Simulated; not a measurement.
## YAs: pressure against volume

YAs, Fm-3m, a = 5.825 Å. The structure is a COD entry; whether it is the stable form wasn't checked. The program: PBE, PAW, 420 eV, Γ-centred 12×12×12 mesh on 2 atoms, Gaussian smearing 0.10 eV; no spin polarisation. Symmetry fixes shape and atoms, so the cell is only scaled; pressure is positive in compression.

| V (Å³/atom) | P (GPa) |
| --- | --- |
| 21.743 | ? |
| 22.484 | 8.66 |
| 23.226 | 5.32 |
| 23.967 | 2.46 |
| 24.708 | -0.01 |
| 25.449 | -2.13 |
| 26.191 | -3.95 |
| 27.179 | -5.99 |

Q: Take V0 = 24.708 Å³/atom, count pressures from its P0 = -0.01 GPa, fit the third-order Birch–Murnaghan form to the other rows, and predict the missing pressure.

A: With the Eulerian strain f = ½[(V0/V)^(2/3) − 1] and y = (P − P0)/[3f(1 + 2f)^(5/2)], the form is the line y = B0 + 1.5 B0 (B0′ − 4) f. Rows (f, y): 0.03245, 76.1; 0.02105, 76.1; 0.01025, 76.4; -0.00975, 76.1; -0.01906, 75.9; -0.03078, 75.9. Means f = 0.0006933, y = 76.083; Σ(Δf)² = 0.003004, ΣΔfΔy = 0.01311; the slope is their ratio. y = 76.08 + 4.365 f GPa, so B0 = 76.1 GPa and B0′ = 4 + 2 × (4.365)/(3 × 76.08) = 4.04. At V = 21.743, f = 0.04448, y = 76.27 and P = 12.58 GPa. The run gave 12.55 GPa, so the fit is 0.03 GPa too high, a small miss on the scale of the series.

Wall time of the runs with 2 atoms in the input, where recorded: PBE single point (7 runs), 3.1 to 4.6 s each; PBE cell relaxation, 15 s. They ran on one thread of Arm Neoverse V1. This isn't a like-for-like benchmark. The hosts were shared, so the times are rough. The program was a development build.
